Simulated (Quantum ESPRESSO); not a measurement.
Runs of Quantum ESPRESSO 7.5 on MgAu. Symmetry: Pm-3m, No. 221, cubic system. The conventional cell has a = 3.259 Å, b = 3.259 Å, c = 3.259 Å, α = 90.00°, β = 90.00°, γ = 90.00°. Around Au (site symmetry m-3m) lie 8 Mg at 2.82 Å. Mg (site symmetry m-3m) is surrounded by 8 Au at 2.82 Å. 

```tsv
task	level	potentials or basis	cell	k mesh	cutoff (eV)	SCF threshold	symmetry	form of the LDA correlation	gap on the mesh (eV)	pressure (GPa)	V0 of scaled cells (Å³/atom)	B0 (GPa)
single point	PBEsol	GBRV 1.5 PBEsol	as given	8 × 8 × 8	612	4e-10 Ry	-	-	none	-0.1	-	-
equation of state	r2SCAN	SG15 PBE 1.2	as given	6 × 6 × 6	952	1e-08 Ry	off	-	-	-	(b)	89
single point	PBEsol	GBRV 1.5 PBEsol	atoms moved at random, drawn with an rms of 0.05 Å	8 × 8 × 8	612	4e-10 Ry	-	-	none	0.3	-	-
equation of state	PBEsol	GBRV 1.5 PBEsol	as given	8 × 8 × 8	612	4e-10 Ry	-	-	-	-	(a)	91
band structure	PBEsol	GBRV 1.5 PBEsol	as given	8 × 8 × 8	612	4e-10 Ry	-	-	none	-0.1	-	-
equation of state	LDA	GBRV 1.5 LDA	as given	8 × 8 × 8	612	4e-10 Ry	-	PZ81	-	-	16.70	102
```

Alike in all rows: no spin polarisation; smearing fermi-dirac 0.05 eV.

Question: Estimate the missing entries.

Answer: (a) 17.31; (b) 17.69.

Caveats: the potentials were made for another functional, which shifts forces and pressure (some runs); spin-orbit coupling is left out, which moves the levels of the heavy elements (some runs).

A k mesh can miss the band edges, and the runs leave out spin-orbit coupling on Au.

A gap of «none» marks a metal or a gap under the smearing width.

Wall time of the runs with 2 atoms in the input: PBEsol band structure, 23 s; PBEsol single point (2 runs), 15 to 49 s each; LDA equation of state, 77 s; PBEsol equation of state, 80 s; r2SCAN equation of state, 14 min. They ran on 2 MPI ranks of Arm Neoverse V1. Launch command of the longest: `OMP_NUM_THREADS=1 mpirun -n 2 pw.x -nk 2 -in pw.in > pw.out`. Each time covers all that its run computed. The hosts were shared with other jobs.
